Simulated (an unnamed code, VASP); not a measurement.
## AgI: VASP beside the unnamed code

INCAR

```
SYSTEM = AgI
PREC = Accurate
ENCUT = 520
EDIFF = 1E-7
ISMEAR = -1
SIGMA = 0.05
LREAL = .FALSE.
LASPH = .TRUE.
NELM = 60
ALGO = Normal
ISIF = 2
LWAVE = .FALSE.
LCHARG = .FALSE.
GGA = PE
NBANDS = 26
```

File KPOINTS:

```
regular mesh
0
G
  6 6 4
  0 0 0
```

Contents of POSCAR:

```
AgI
1.0
    4.4109561635      0.0000000000      0.0000000000
    0.0000000000      4.4109561635      0.0000000000
    0.0000000000      0.0000000000      6.5555873726
I Ag
2 2
Direct
    0.5000000000      0.0000000000      0.2791832400
    0.0000000000      0.5000000000      0.7208167600
    0.5000000000      0.5000000000      0.0000000000
    0.0000000000      0.0000000000      0.0000000000
```

Contents of input.yaml:

```yaml
crystal:
  lattice:
    - [4.4109561635, 0.0, 0.0]
    - [0.0, 4.4109561635, 0.0]
    - [0.0, 0.0, 6.5555873726]
  atoms:
    - { symbol: I, position: [0.5, 0.0, 0.27918324] }
    - { symbol: I, position: [0.0, 0.5, 0.72081676] }
    - { symbol: Ag, position: [0.5, 0.5, 0.0] }
    - { symbol: Ag, position: [0.0, 0.0, 0.0] }
hamiltonian:
  xc: pbe
  pseudopotentials: { kind: paw }
kpoints:
  mp_grid: { grid: [6, 6, 4] }
scf:
  occupations: { method: fermi_dirac, width: 0.05 }
output:
  forces: true
  stress: true
  eigenvalues: true
```

Change from the starting cell: volume scaled by 0.96.

Alike in both runs: task single point; functional PBE; k mesh 6 × 6 × 4; occupations fermi-dirac, width 0.05 eV; no spin polarisation.

|  | VASP | unnamed code |
| --- | --- | --- |
| version | VASP 6.6.1 | unnamed code |
| potentials or method | VASP PAW PBE potentials, release 64 (I, Ag) | unnamed-code PAW |
| plane-wave cutoff (eV) | 520 | 420 |
| valence electrons in the cell | 36 | 72 |

|  | VASP | unnamed code | unnamed code less VASP |
| --- | --- | --- | --- |
| gap on the k mesh at the Fermi level (eV) | 1.47 | 1.47 | +0.004 |
| least direct gap on the mesh (eV) | 1.47 | 1.47 | +0.004 |
| pressure (GPa) | 2.2 | 2.2 | +0.05 |
| largest component of the traceless stress (GPa) | 0.07 | 0.08 | +0.012 |
| rms of the force components (eV/Å) | 0.127 | 0.132 | +0.0048 |

Atom by atom the forces differ by 0.005 eV/Å (rms over components). The functional is the same, so the differences come from potentials, cutoffs and numerics. The two sets of potentials don't hold the same shells in valence.

Caveats: spin-orbit coupling is left out, which moves the levels of the heavy elements; this functional lacks dispersion, which binds the layers, so the pressure and a relaxed spacing across them are unreliable.

Cost of the runs:

|  | VASP | unnamed code |
| --- | --- | --- |
| wall time | not given | 4.6 s |
| run on | 1 core | 2 threads |
| processor | Intel Xeon Platinum 8488C (Sapphire Rapids) | Intel Xeon at 2.7 GHz |
| launch command | `mpirun -np 1 vasp_std > vasp.out` | `dft run input.yaml --threads 2 --pin off --max-ram 5120MiB --backend cpu --events-out ev --progress --plain --runs-dir out` |

Each time is that of a single run on a host shared with other jobs, which can slow it. A time includes anything else that the run computed. The unnamed code was a development build. These times show the scale of the cost.
